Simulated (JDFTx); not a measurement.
Crystal: ZnS.

```
CELL_PARAMETERS angstrom
0.00000 2.70200 2.70200
2.70200 0.00000 2.70200
2.70200 2.70200 0.00000
ATOMIC_POSITIONS crystal
Zn 0.75000 0.75000 0.75000
S 0.00000 0.00000 0.00000
```

Program: JDFTx 1.7.0 (patched build). Alike in all runs: task single point; no spin polarisation; cell as given.

Order these runs on this cell by their band gap on the k mesh, lowest first.
A. level GLLB-SC; potentials or basis PseudoDojo-SR-PBE-0.5-standard; k mesh 9 × 9 × 9; cutoff (eV) 1143; smearing fixed; SCF threshold on the residual 1e-05
B. level PBEsol; potentials or basis PseudoDojo-SR-PBEsol-0.4.1-standard; k mesh 9 × 9 × 9; cutoff (eV) 1143; smearing fermi-dirac 0.05 eV
C. level TASK; potentials or basis SG15-PBE-1.2; k mesh 6 × 6 × 6; cutoff (eV) 1088; smearing fermi-dirac 0.05 eV

B (1.98 eV), A (2.82 eV), C (3.67 eV).

Caveats: the gap lacks the derivative discontinuity (some runs); a model potential gives levels but no total energy (some runs).

Wall times with 2 atoms in the input: PBEsol single point, 2.8 min on one thread of Arm Neoverse V1; GLLB-SC single point, 2.8 min on one thread of Arm Neoverse V2; TASK single point, 10 min on one thread of Arm Neoverse V2. Each time covers all that its run computed. The hosts were shared with other jobs.
